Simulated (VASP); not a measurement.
# TiNi: single point with PBE+U

The system is TiNi.

```xyz
2
Lattice="2.9881 0.0000 0.0000 0.0000 2.9881 0.0000 0.0000 0.0000 2.9881" Properties=species:S:1:pos:R:3 pbc="T T T"
Ni    0.0000    0.0000    0.0000
Ti    1.4940    1.4940    1.4940
```

The cell comes from a database or a generator and needn't be the stable form of this composition.

| Property | Result |
| --- | --- |
| Program | VASP 6.6.1 |
| Task | single point |
| Functional | PBE |
| Potentials or basis | VASP PAW PBE potentials, release 64 (Ni, Ti_sv) |
| Cutoff | 520 eV |
| k mesh | 7 × 7 × 7 |
| Occupations | fermi-dirac, width 0.05 eV |
| Spin | collinear spin, ferrimagnetic start |
| Starting moments | [1.0, -0.5] μB |
| Hubbard terms | Ni d U = 4 eV, Ti d U = 6 eV |
| Further INCAR settings | ALGO = Normal; EDIFF = 1e-06; NBANDS = 22 |

The pressure is 10.1 GPa and the band gap on the k mesh is none (metal or under the smearing width). The net moment is 0.26 μB per cell. The site moments are Ni -0.02; Ti +0.23 μB. The valence electrons inside the program's atomic spheres are Ni 9.62; Ti 10.05.

Levels at points of the mesh, in eV from the Fermi level:
Spin up:
```tsv
k point	band 7	band 8	band 9	band 10	band 11	band 12	band 13	band 14	band 15	band 16
(0.00, 0.00, 0.00)	-4.28	-2.42	-2.42	-2.42	0.39	0.39	2.39	2.39	2.39	8.32
```
Spin down:
```tsv
k point	band 6	band 7	band 8	band 9	band 10	band 11	band 12	band 13	band 14	band 15
(0.00, 0.00, 0.00)	-4.13	-4.13	-2.48	-2.48	-2.48	0.88	0.88	2.70	2.70	2.70
```

Eigenvalues of the final occupation matrices:
```
    site  spin  trace               eigenvalues
site 1 d     1   4.29  0.85 0.85 0.85 0.86 0.86
site 1 d     2   4.31  0.86 0.86 0.86 0.86 0.86
site 2 d     1   0.91  0.14 0.14 0.21 0.21 0.21
site 2 d     2   0.68  0.07 0.07 0.18 0.18 0.18
```

Run time: 24 s on 1 thread of Intel(R) Xeon(R) Platinum 8488C (Sapphire Rapids), on a shared host, peak memory 0.15 GiB.

Caveat: the U is typed as a test and isn't derived for this compound. The state reached can hang on the start; a lower one may exist.
